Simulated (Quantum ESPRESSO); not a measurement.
# CuF2 (I4/mmm) in Quantum ESPRESSO: equation of state

How stiff is CuF2 in PBEsol, and what volume does it want? The cell is scaled to several volumes.

Everything below comes from runs of Quantum ESPRESSO 7.5. Logs are shortened: lines on timing, memory, paths and dates and some standing lists are left out, and cuts for length are marked.

### 1 The crystal as given

It takes space group I4/mmm (No. 139, tetragonal). Conventional cell: a = 3.733 Å, b = 3.733 Å, c = 11.934 Å, α = 90.00°, β = 90.00°, γ = 90.00°. Around Cu (site symmetry 4/mmm) lie 4 F at 1.87 Å. F (site symmetry mmm) has 2 Cu at 1.87 Å as nearest neighbours.

The cell comes from a database or a generator and needn't be the stable form of this composition.

### 2 Single point, PBEsol, 26.05 Å³/atom

Input file pw.in:

```
&CONTROL
  calculation = 'scf'
  prefix = 'pwscf'
  outdir = './tmp'
  pseudo_dir = './pseudo'
  tprnfor = .true.
  tstress = .true.
  disk_io = 'nowf'
/
&SYSTEM
  ibrav = 0
  nat = 3
  ntyp = 2
  ecutwfc = 56
  ecutrho = 448
  nbnd = 24
  occupations = 'smearing'
  smearing = 'fd'
  degauss = 0.00367493
/
&ELECTRONS
  conv_thr = 6d-10
  electron_maxstep = 120
  mixing_beta = 0.5
/
ATOMIC_SPECIES
Cu    63.5460 cu_pbesol_v1.2.uspp.F.UPF
F     18.9984 f_pbesol_v1.4.uspp.F.UPF
CELL_PARAMETERS angstrom
  -1.8282985337    1.8282985337    5.8451227193
   1.8282985337   -1.8282985337    5.8451227193
   1.8282985337    1.8282985337   -5.8451227193
ATOMIC_POSITIONS crystal
Cu     0.0000000000    0.0000000000    0.0000000000
F      0.0000000000    0.5000000000    0.5000000000
F      0.5000000000    0.0000000000    0.5000000000
K_POINTS automatic
10 10 10 0 0 0
```

Potentials or basis: GBRV 1.5 PBEsol.

Run with:

```
OMP_NUM_THREADS=1 mpirun -n 2 pw.x -nk 2 -in pw.in > pw.out
```

pw.out:

```text
This program is part of the open-source Quantum ESPRESSO suite
     for quantum simulation of materials; please cite
         "P. Giannozzi et al., J. Phys.:Condens. Matter 21 395502 (2009);
         "P. Giannozzi et al., J. Phys.:Condens. Matter 29 465901 (2017);
         "P. Giannozzi et al., J. Chem. Phys. 152 154105 (2020);
     in publications or presentations arising from this work. More details at

     Message from routine setup:
     using ibrav=0 with symmetry is DISCOURAGED, use correct ibrav instead

     K-points division:     npool     =       2
     Subspace diagonalization in iterative solution of the eigenvalue problem:
     a serial algorithm will be used

     G-vector sticks info
     --------------------
     sticks:   dense  smooth     PW     G-vecs:    dense   smooth      PW
     Sum        3839    1923    659                84463    29849    6111

     Using Slab Decomposition

     bravais-lattice index     =            0
     lattice parameter (alat)  =      12.0781  a.u.
     unit-cell volume          =     527.4052 (a.u.)^3
     number of atoms/cell      =            3
     number of atomic types    =            2
     number of electrons       =        33.00
     number of Kohn-Sham states=           24
     kinetic-energy cutoff     =      56.0000  Ry
     charge density cutoff     =     448.0000  Ry
     scf convergence threshold =      6.0E-10
     mixing beta               =       0.5000
     number of iterations used =            8  plain     mixing
     Exchange-correlation= SLA  PW   PSX  PSC
                           (   1   4  10   8   0   0   0)

     celldm(1)=  12.078116  celldm(2)=   0.000000  celldm(3)=   0.000000
     celldm(4)=   0.000000  celldm(5)=   0.000000  celldm(6)=   0.000000

     crystal axes: (cart. coord. in units of alat)
               a(1) = (  -0.286053   0.286053   0.914520 )
               a(2) = (   0.286053  -0.286053   0.914520 )
               a(3) = (   0.286053   0.286053  -0.914520 )

     reciprocal axes: (cart. coord. in units 2 pi/alat)
               b(1) = ( -0.000000  1.747927  0.546735 )
               b(2) = (  1.747927 -0.000000  0.546735 )
               b(3) = (  1.747927  1.747927  0.000000 )

     PseudoPot. # 1 for Cu read from file:
     cu_pbesol_v1.2.uspp.F.UPF
     Pseudo is Ultrasoft + core correction, Zval = 19.0
     Generated by new atomic code, or converted to UPF format
     Using radial grid of  867 points,  6 beta functions with:
                l(1) =   0
                l(2) =   0
                l(3) =   1
                l(4) =   1
                l(5) =   2
                l(6) =   2
     Q(r) pseudized with  8 coefficients,  rinner =    1.150   1.150   1.150
                                                       1.150   1.150

     PseudoPot. # 2 for F  read from file:
     f_pbesol_v1.4.uspp.F.UPF
     Pseudo is Ultrasoft, Zval =  7.0
     Generated by new atomic code, or converted to UPF format
     Using radial grid of  799 points,  4 beta functions with:
                l(1) =   0
                l(2) =   0
                l(3) =   1
                l(4) =   1
     Q(r) pseudized with  8 coefficients,  rinner =    0.950   0.950   0.950

     atomic species   valence    mass     pseudopotential
     Cu               19.00    63.54600     Cu( 1.00)
     F                 7.00    18.99840     F ( 1.00)

     16 Sym. Ops., with inversion, found

   Cartesian axes

     site n.     atom                  positions (alat units)
         1        Cu     tau(   1) = (   0.0000000   0.0000000   0.0000000  )
         2        F      tau(   2) = (   0.2860532   0.0000000   0.0000000  )
         3        F      tau(   3) = (   0.0000000   0.2860532   0.0000000  )

     number of k points=   102  Fermi-Dirac smearing, width (Ry)=  0.0037

     Number of k-points >= 100: set verbosity='high' to print them.

     Dense  grid:    84463 G-vectors     FFT dimensions: (  81,  81,  81)

     Smooth grid:    29849 G-vectors     FFT dimensions: (  60,  60,  60)

     Initial potential from superposition of free atoms

     starting charge      32.0000, renormalised to      33.0000
     Starting wfcs are   21 randomized atomic wfcs +    3 random wfcs

     Self-consistent Calculation

     iteration #  1     ecut=    56.00 Ry     beta= 0.50
     Davidson diagonalization with overlap
     ethr =  1.00E-02,  avg # of iterations =  6.2

     total energy              =    -500.28678491 Ry
     estimated scf accuracy    <       0.50963378 Ry

     iteration #  2     ecut=    56.00 Ry     beta= 0.50
     Davidson diagonalization with overlap
     ethr =  1.54E-03,  avg # of iterations =  3.0

     total energy              =    -500.36430103 Ry
     estimated scf accuracy    <       0.89604706 Ry

     iteration #  3     ecut=    56.00 Ry     beta= 0.50
     Davidson diagonalization with overlap
     ethr =  1.54E-03,  avg # of iterations =  2.0

     total energy              =    -500.51715309 Ry
     estimated scf accuracy    <       0.01682653 Ry

     iteration #  4     ecut=    56.00 Ry     beta= 0.50
     Davidson diagonalization with overlap
     ethr =  5.10E-05,  avg # of iterations =  4.6

     negative rho (up, down):  1.050E-08 0.000E+00

     total energy              =    -500.51919237 Ry
     estimated scf accuracy    <       0.00497714 Ry

     iteration #  5     ecut=    56.00 Ry     beta= 0.50
     Davidson diagonalization with overlap
     ethr =  1.51E-05,  avg # of iterations =  2.8

     total energy              =    -500.51992348 Ry
     estimated scf accuracy    <       0.00071624 Ry

     iteration #  6     ecut=    56.00 Ry     beta= 0.50
     Davidson diagonalization with overlap
     ethr =  2.17E-06,  avg # of iterations =  3.1

     total energy              =    -500.52002530 Ry
     estimated scf accuracy    <       0.00000529 Ry

     iteration #  7     ecut=    56.00 Ry     beta= 0.50
     Davidson diagonalization with overlap
     ethr =  1.60E-08,  avg # of iterations =  3.2

     total energy              =    -500.52002843 Ry
     estimated scf accuracy    <       0.00000119 Ry

     iteration #  8     ecut=    56.00 Ry     beta= 0.50
     Davidson diagonalization with overlap
     ethr =  3.61E-09,  avg # of iterations =  2.5

     total energy              =    -500.52002871 Ry
     estimated scf accuracy    <       0.00000013 Ry

     iteration #  9     ecut=    56.00 Ry     beta= 0.50
     Davidson diagonalization with overlap
     ethr =  4.09E-10,  avg # of iterations =  1.7

     total energy              =    -500.52002872 Ry
     estimated scf accuracy    <          3.9E-09 Ry

     iteration # 10     ecut=    56.00 Ry     beta= 0.50
     Davidson diagonalization with overlap
     ethr =  1.18E-11,  avg # of iterations =  3.1

     End of self-consistent calculation

     Number of k-points >= 100: set verbosity='high' to print the bands.

     the Fermi energy is    -0.8587 ev

!    total energy              =    -500.52002872 Ry
     estimated scf accuracy    <          1.5E-10 Ry
     smearing contrib. (-TS)   =      -0.00063080 Ry
     internal energy E=F+TS    =    -500.51939792 Ry

     The total energy is F=E-TS. E is the sum of the following terms:
     one-electron contribution =    -688.61818662 Ry
     hartree contribution      =     350.94469288 Ry
     xc contribution           =     -56.70016314 Ry
     ewald contribution        =    -106.14574103 Ry

     convergence has been achieved in  10 iterations

     Forces acting on atoms (cartesian axes, Ry/au):

     atom    1 type  1   force =     0.00000000    0.00000000    0.00000000
     atom    2 type  2   force =     0.00000000    0.00000000    0.00000000
     atom    3 type  2   force =     0.00000000    0.00000000    0.00000000

     Total force =     0.000000     Total SCF correction =     0.000000

     Computing stress (Cartesian axis) and pressure

          total   stress  (Ry/bohr**3)                   (kbar)     P=       18.36
   0.00019193   0.00000000   0.00000000           28.23        0.00        0.00
   0.00000000   0.00019193   0.00000000            0.00       28.23        0.00
   0.00000000   0.00000000  -0.00000937            0.00        0.00       -1.38

=------------------------------------------------------------------------------=
   JOB DONE.
=------------------------------------------------------------------------------=
```

It took 2.5 min on 2 MPI ranks of Arm Neoverse V2, shared host; peak memory 0.6 GiB.

What came out:

- Free energy: -6809.9219 eV
- Pressure: 1.8 GPa
- Band gap on the k mesh: none (metal or under the smearing width)

Caveat: an odd number of electrons without spin polarisation forces a metal; a magnetic or distorted state may lie lower; the run has no spin polarisation; semilocal functionals often make such compounds metallic where correlation or magnetic order opens a gap, which also shifts bond lengths.

### 3 Single point, PBEsol, 26.61 Å³/atom

pw.in: that of step 2 with these lines changed.

```diff
@@ -29,5 +29,5 @@
 CELL_PARAMETERS angstrom
-  -1.8282985337    1.8282985337    5.8451227193
-   1.8282985337   -1.8282985337    5.8451227193
-   1.8282985337    1.8282985337   -5.8451227193
+  -1.8411742997    1.8411742997    5.8862869116
+   1.8411742997   -1.8411742997    5.8862869116
+   1.8411742997    1.8411742997   -5.8862869116
 ATOMIC_POSITIONS crystal
```

Potentials or basis: GBRV 1.5 PBEsol.

Run with:

```
OMP_NUM_THREADS=1 mpirun -n 2 pw.x -nk 2 -in pw.in > pw.out
```

It took 2.6 min on 2 MPI ranks of Arm Neoverse V2, shared host; peak memory 0.62 GiB.

Results (log left out):

```
Free energy            : -6809.9364 eV
Pressure               : 0.7 GPa
Band gap on the k mesh : none (metal or under the smearing width)
```

Caveat: an odd number of electrons without spin polarisation forces a metal; a magnetic or distorted state may lie lower; the run has no spin polarisation; semilocal functionals often make such compounds metallic where correlation or magnetic order opens a gap, which also shifts bond lengths.

(Continued in part 2 of 2.)
